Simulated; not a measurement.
**YbAs: levels with and without spin–orbit coupling**

```
Yb As
1.0
     0.00000    2.98510    2.98510
     2.98510    0.00000    2.98510
     2.98510    2.98510    0.00000
Yb As
1 1
Cartesian
  2.9851 2.9851 2.9851
  0.0000 0.0000 0.0000
```

Atom numbers follow the list: Yb1, As2.

Structure from Materials Project entry mp-600 (possibly hypothetical), not relaxed further.

Semilocal functionals without a Hubbard term describe localised f shells poorly; where the shell is localised, the real material differs.

Levels of theory: DFT, PBE, all-electron LAPW, scalar-relativistic; DFT, PBE, all-electron LAPW, Dirac equation with spin-orbit coupling.

The runs use a Γ-centred 11×11×11 k mesh, Fermi–Dirac smearing of 0.05 eV, basis error target 1 meV/atom, no spin polarisation.

Levels between -6 and 3 eV, each run counted from its own valence-band top where it has a gap, else its Fermi level. Scalar levels are listed once for both spins; with the coupling every spinor state is counted. Levels near the edges of the range can cross them.

**Question.** At Γ (0.000, 0.000, 0.000) the scalar-relativistic levels are -0.62 (×3), -0.34, -0.32 (×3), 1.30 (×3). What are they with spin–orbit coupling?

**Answer.** -1.67 (×4), -1.57 (×2), -0.58 (×2), -0.31 (×4), -0.22 (×2), 1.06 (×2), 1.34 (×4), 2.83 (×4), 2.99 (×2).

**Question.** At U (0.625, 0.250, 0.625) the scalar-relativistic levels are -2.00, -1.88, -0.83, -0.38, -0.37, -0.36, -0.36, -0.33, -0.29, -0.09, 2.62. What are they with spin–orbit coupling?

**Answer.** -2.10 (×2), -1.94 (×2), -1.62 (×2), -1.59 (×2), -1.56 (×2), -0.71 (×2), -0.25 (×2), -0.24 (×2), -0.21 (×2), -0.08 (×2), 2.50 (×2).

**Question.** At L (0.500, 0.500, 0.500) the scalar-relativistic levels are -3.55, -0.90 (×2), -0.39, -0.38 (×2), -0.36 (×2), -0.32, -0.29. What are they with spin–orbit coupling?

**Answer.** -3.61 (×2), -1.60 (×2), -1.59 (×2), -1.57 (×2), -1.01 (×2), -0.91 (×2), -0.26 (×2), -0.25 (×2), -0.23 (×2), -0.21 (×2).

Timing: of two timed runs behind this (inputs of 2 atoms), the shorter needed 37 s of wall time and the longer 8 min, on one thread (processor not recorded). Launch command: `dft run input.yaml --threads 1 --pin off --max-ram 3072MiB --backend cpu --events-out ev --progress --plain --runs-dir out`. The program was a development build.
